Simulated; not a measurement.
InP (F-43m), a vibration from a frozen displacement

Level of theory: DFT PBE, scalar-relativistic, plane waves, PAW. The runs took a 420 eV cutoff, a Γ-centred 10×10×10 mesh and Gaussian smearing (0.05 eV). No spin polarisation. Energies are free energies at this smearing, counted from the undisturbed cell; pressure is positive in compression.

Reference structure (relaxed at this level):

```xyz
2
Lattice="0.0000 2.9800 2.9800 2.9800 0.0000 2.9800 2.9800 2.9800 0.0000" Properties=species:S:1:pos:R:3 pbc="T T T"
In    0.0000    0.0000    0.0000
P     4.4701    4.4701    4.4701
```

Every P atom is moved by x along the Cartesian unit vector (0.707, 0.707, 0.000); the cell and all other atoms stay fixed. The cell's volume is 52.93 Å³; the moved atoms weigh 30.974 u together and the others 114.818 u. Some rows repeat others by symmetry and weren't run.

```csv
x (Å),ΔE (meV/cell),total force on the moved atoms along the move (eV/Å),pressure (GPa)
-0.2000,146.56,1.4841,0.8615
-0.1750,111.87,1.2910,0.6522
-0.1500,81.98,1.1010,0.4722
-0.1250,56.81,0.9134,0.3209
-0.1000,36.29,0.7282,0.1977
-0.0750,20.39,0.5446,0.1023
-0.0500,9.05,0.3623,0.0345
-0.0250,2.26,0.1810,-0.0062
0.0000,0.00,0.0000,-0.0197
0.0250,2.26,-0.1810,-0.0062
0.0500,9.05,-0.3623,0.0345
0.0750,20.39,-0.5446,0.1023
0.1000,36.29,-0.7282,0.1977
0.1250,56.81,-0.9134,0.3209
0.1500,81.98,-1.1010,0.4722
0.1750,111.87,-1.2910,0.6522
0.2000,146.56,-1.4841,0.8615
```

What frequency belongs to this motion?

The force constant is k = −dF/dx = 7.241 eV/Å², from the parabola through x = -0.0250, 0 and 0.0250. In every cell the moved atoms swing against the rest, so the mass is μ = m₁m₂/(m₁ + m₂) = 24.393 u, and ν̃ = 521.5 cm⁻¹ × √(|k|/μ) = 284 cm⁻¹. To first order in x, and within 1 %, the force on every atom lies along the move and, within each of the two groups, in proportion to the atom's mass, so this is itself a mode at the zone centre of this cell, taken without macroscopic field (the transverse frequency in a polar insulator).

How far does the harmonic law reach?

At x = -0.200 Å, kx²/2 = 144.82 meV against the computed 146.56 meV (+1.2 %): the well is still close to harmonic there.

The pressure changes with x². What does that say about the frequency under compression?

With E = k(V)x²/2, k ∝ V^(−2γ) and x scaling with the cell as V^(1/3), P − P0 = −∂E/∂V = (2γ − 2/3) ΔE/V. At x = 0.0500 Å, V(P − P0) = 52.93 × 0.05417 / 160.2 eV = 17.90 meV and ΔE = 9.05 meV, so γ = 1/3 + V(P − P0)/(2ΔE) = 1.32. This is the Grüneisen parameter of the motion under uniform scaling of the cell: shrinking the cell evenly by 1 % in volume raises the frequency by about 1.32 %.

The 284 cm⁻¹ mode is the transverse optical vibration of zinc blende InP, in which the two sublattices move against each other and stretch and bend the partly ionic, tetrahedral sp³ bonds. The light P atoms carry most of the motion. The calculated frequency lies somewhat below the measured one, probably because PBE makes the lattice too large and so weakens the bonds' restoring forces. The positive Grüneisen parameter of 1.32 fits this explanation, since it means that the mode softens as the cell expands.

The identical energies at x and −x follow from symmetry: a twofold axis reverses this displacement, so odd terms in the energy vanish and the small stiffening at large amplitude is of even order. The near-harmonic well therefore can't be carried over to every direction of this threefold mode. Along a bond, P moves towards one In neighbour or away from it, the two senses are inequivalent, and a cubic term is allowed that this path can't reveal.

Timing: 9 of the runs behind this (PBE single point; inputs of 2 atoms) took 2.6 to 11 s of wall time each (median 8.2 s), on 1 to 2 threads of Arm Neoverse V1 or Intel Xeon 6975P-C (Granite Rapids). Launch command of the longest: `dft run input.yaml --threads 1 --pin off --max-ram 2560MiB --backend cpu --events-out ev --progress --plain --runs-dir out`. The hosts were shared, so the times are rough. The program was a development build.
